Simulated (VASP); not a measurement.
ZrSe3:

```xyz
8
Lattice="5.4109 0.0000 0.0000 0.0000 3.7488 0.0000 -1.2294 0.0000 9.3636" Properties=species:S:1:pos:R:3 pbc="T T T"
Zr    0.7356    0.9372    6.1425
Zr    3.4459    2.8116    3.2211
Se    3.4420    0.9372    5.1875
Se    0.7395    2.8116    4.1762
Se    2.2535    0.9372    1.6293
Se    1.9280    2.8116    7.7344
Se    4.5971    0.9372    1.5825
Se   -0.4156    2.8116    7.7812
```

```yaml
Program: VASP 6.6.1
Task: relaxation of cell and atoms
Functional: PBE
Potentials_or_basis: VASP PAW PBE potentials, release 64 (Zr_sv, Se)
Cutoff: 600 eV
k_mesh: 6 × 8 × 4
Occupations: gaussian, width 0.03 eV
Spin: no spin polarisation
```

At the start: pressure 3.2 GPa; volume 23.74 Å³/atom.

Task: How do energy, volume and symmetry change on relaxing?

Result: Over 45 steps the energy falls by 15.0 meV/atom and the volume is 26.31 Å³/atom (+10.8 %); space group P2_1/m (No. 11, to 0.05 Å).

The path:
| step | energy change (eV) | largest force (eV/Å) | pressure (GPa) | volume (Å³) |
| --- | --- | --- | --- | --- |
| 1 | 0.0000 | 0.4594 | 3.21 | 189.94 |
| 3 | -0.0670 | 0.2026 | 0.16 | 195.79 |
| 5 | -0.0747 | 0.1162 | -0.02 | 197.31 |
| 7 | -0.0845 | 0.1835 | 0.21 | 198.69 |
| 9 | -0.0936 | 0.1506 | -0.46 | 201.76 |
| 11 | -0.1007 | 0.1005 | -0.16 | 202.34 |
| 13 | -0.1024 | 0.1309 | 0.08 | 202.79 |
| 15 | -0.1110 | 0.0773 | 0.17 | 204.25 |
| 17 | -0.1166 | 0.0994 | -0.23 | 208.62 |
| 19 | -0.1179 | 0.0439 | -0.01 | 208.45 |
| 21 | -0.1184 | 0.0187 | 0.02 | 208.69 |
| 23 | -0.1184 | 0.0194 | 0.03 | 208.76 |
| 25 | -0.1186 | 0.0304 | -0.05 | 209.20 |
| 27 | -0.1187 | 0.0254 | 0.02 | 209.22 |
| 29 | -0.1190 | 0.0208 | 0.01 | 209.47 |
| 31 | -0.1190 | 0.0318 | -0.01 | 209.58 |
| 33 | -0.1194 | 0.0162 | 0.00 | 209.82 |
| 35 | -0.1195 | 0.0263 | -0.01 | 210.03 |
| 37 | -0.1196 | 0.0176 | 0.05 | 210.06 |
| 39 | -0.1197 | 0.0163 | -0.01 | 210.53 |
| 41 | -0.1197 | 0.0121 | -0.01 | 210.41 |
| 43 | -0.1197 | 0.0116 | 0.02 | 210.38 |
| 45 | -0.1197 | 0.0071 | 0.00 | 210.47 |

Final structure:
```xyz
8
Lattice="5.4857 0.0000 -0.0081 0.0000 3.7817 0.0000 -1.2624 0.0000 10.1474" Properties=species:S:1:pos:R:3 pbc="T T T"
Zr    0.7429    0.9454    6.5555
Zr    3.4804    2.8363    3.5838
Se    3.4839    0.9454    5.5833
Se    0.7394    2.8363    4.5560
Se    2.2910    0.9454    1.9528
Se    1.9322    2.8363    8.1864
Se    4.6687    0.9454    1.9551
Se   -0.4455    2.8363    8.1842
```

Caveat: this functional lacks dispersion, which binds the layers, so the pressure and a relaxed spacing across them are unreliable; the volume moved by +11 % from the deposited cell, more than functionals usually miss.

Time and hardware: the PBE cell relaxation behind this (8 atoms in its input) took 37 min (wall time) on 4 MPI ranks of Intel Xeon Platinum 8559C (Emerald Rapids). Launch command: `mpirun -np 4 vasp_std > vasp.out`. The host was shared, so the time is rough.
